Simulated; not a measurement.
Ta2O5, 7 atoms in the cell. The structure is tetragonal, space group I4/mmm (No. 139). Conventional cell: a = 5.303 Å, b = 5.303 Å, c = 9.587 Å, α = 90.00°, β = 90.00°, γ = 90.00°. Ta (site symmetry 4mm) has 5 O at 1.90 to 1.94 Å as nearest neighbours. O (site symmetry 2/m) is surrounded by 2 Ta at 1.94 Å. O (site symmetry 4/mmm) is surrounded by 2 Ta at 1.90 Å. The cell comes from a database or a generator and needn't be the stable form of this composition.

| Item | Value |
| --- | --- |
| Program | unnamed code |
| Task | relaxation of cell and atoms |
| Functional | r2SCAN |
| Dispersion | D3(BJ) |
| Potentials or basis | built-in PAW |
| Cutoff | 500 eV (not typed: the program's choice for these potentials) |
| k mesh | 7 × 7 × 7 |
| Occupations | fermi-dirac, width 0.05 eV |
| Spin | no spin polarisation |

Potentials or basis: built-in PAW.

The run is started by

```console
$ dft run input.yaml --threads 4 --pin off --max-ram 11264MiB --backend cpu --events-out ev --progress --plain --runs-dir out
```

Hardware: 4 threads of Arm Neoverse V2 (shared host).

Estimate the wall time of this run.

Wall time 28 s on 4 threads of Arm Neoverse V2 (shared host), peak memory 0.93 GiB. Counts: scf iterations 32, plane waves 3321, k points 40, bands 35, ion steps 5.
